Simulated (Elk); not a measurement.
Where the states of SmBi lie

```
Sm Bi
1.0
     0.00000    3.21734    3.21734
     3.21734    0.00000    3.21734
     3.21734    3.21734    0.00000
Sm Bi
1 1
Cartesian
  3.2173 3.2173 3.2173
  0.0000 0.0000 0.0000
```

The cell is the one relaxed in the Materials Project (mp-22873), not relaxed further here; entries there can be hypothetical.

Semilocal functionals without a Hubbard term describe localised f shells poorly; where the shell is localised, the real material differs.

Runs of this kind can end on a higher state of the open shell or of the magnetic order, so this needn't be the ground state of the method.

Spin–orbit coupling is left out, though it moves levels of the heavy atoms by tenths of an eV or more.

All numbers below come from DFT, PBE, all-electron APW+lo, Dirac cores, scalar-relativistic bands in Elk 11.2.3 with local patches.

Numerical set-up: a Γ-centred 8×8×8 k mesh, Fermi–Dirac smearing of 0.0544 eV, R·Kmax = 8 on the mean sphere radius, lmax = 10, spin-polarised from start moments Sm1 up, ending with a cell moment of 5.54 μB; no run of a second program bears this one out, and levels, gaps and moments can depend on Elk's basis and start.

States per eV and cell, averaged over 0.4 eV, from -9.8 to 5.9 eV, with energies (bin centres) from the Fermi level; empty bins are left out. The partial columns, the largest 4 alone, are parts inside the muffin-tin spheres by angular momentum, or the part between the spheres (interstitial), summed over atoms of an element and both spins.

| E (eV) | spin-up | spin-down | Sm f | interstitial | Sm d | Bi p |
| --- | --- | --- | --- | --- | --- | --- |
| -9.7 | 1.53 | 1.51 | 0.01 | 0.59 | 0.03 | 0.00 |
| -9.3 | 0.63 | 0.66 | 0.00 | 0.24 | 0.01 | 0.00 |
| -3.1 | 0.09 | 0.03 | 0.00 | 0.07 | 0.01 | 0.04 |
| -2.7 | 0.46 | 0.25 | 0.01 | 0.40 | 0.04 | 0.22 |
| -2.3 | 0.90 | 0.71 | 0.02 | 0.87 | 0.08 | 0.51 |
| -2.0 | 0.79 | 0.93 | 0.03 | 0.91 | 0.08 | 0.56 |
| -1.6 | 0.49 | 0.50 | 0.03 | 0.50 | 0.05 | 0.33 |
| -1.2 | 1.85 | 0.71 | 0.27 | 1.10 | 0.25 | 0.84 |
| -0.8 | 3.59 | 1.91 | 1.75 | 1.69 | 0.47 | 1.46 |
| -0.4 | 7.70 | 1.68 | 7.03 | 1.09 | 0.28 | 0.90 |
| 0.0 | 7.81 | 0.75 | 7.13 | 0.70 | 0.18 | 0.49 |
| 0.4 | 1.91 | 0.25 | 1.44 | 0.32 | 0.10 | 0.27 |
| 0.7 | 0.30 | 0.06 | 0.12 | 0.10 | 0.04 | 0.09 |
| 1.1 | 0.14 | 0.04 | 0.02 | 0.08 | 0.04 | 0.03 |
| 1.5 | 0.22 | 0.15 | 0.02 | 0.19 | 0.10 | 0.03 |
| 1.9 | 0.42 | 0.32 | 0.05 | 0.36 | 0.22 | 0.05 |
| 2.3 | 0.62 | 0.64 | 0.16 | 0.58 | 0.37 | 0.07 |
| 2.7 | 0.87 | 1.08 | 0.43 | 0.78 | 0.54 | 0.09 |
| 3.1 | 0.96 | 3.23 | 2.44 | 0.88 | 0.66 | 0.06 |
| 3.4 | 1.41 | 8.60 | 7.65 | 1.12 | 0.99 | 0.06 |
| 3.8 | 2.08 | 5.94 | 5.17 | 1.14 | 1.36 | 0.09 |
| 4.2 | 1.49 | 2.26 | 1.09 | 1.00 | 1.30 | 0.11 |
| 4.6 | 1.50 | 2.30 | 0.35 | 1.25 | 1.72 | 0.17 |
| 5.0 | 1.58 | 1.67 | 0.16 | 1.16 | 1.41 | 0.18 |
| 5.4 | 0.94 | 1.64 | 0.13 | 0.94 | 1.07 | 0.18 |
| 5.8 | 0.73 | 1.71 | 0.10 | 0.94 | 0.95 | 0.17 |

(1) Which of the resolved shells contributes most within 0.3 eV of the Fermi level?

(2) Where is the centre of the filled Sm f states between -15 eV and the top of the filled states?

Results:

(1) Sm f, with 82 % of all states there; Bi p follows with 6 %.

(2) -0.38 eV from the Fermi level.

Timing: the Elk run behind this (2 atoms in its input) took 5.2 min (wall time) on one thread (processor not recorded). The command was `OMP_NUM_THREADS=1 elk`.
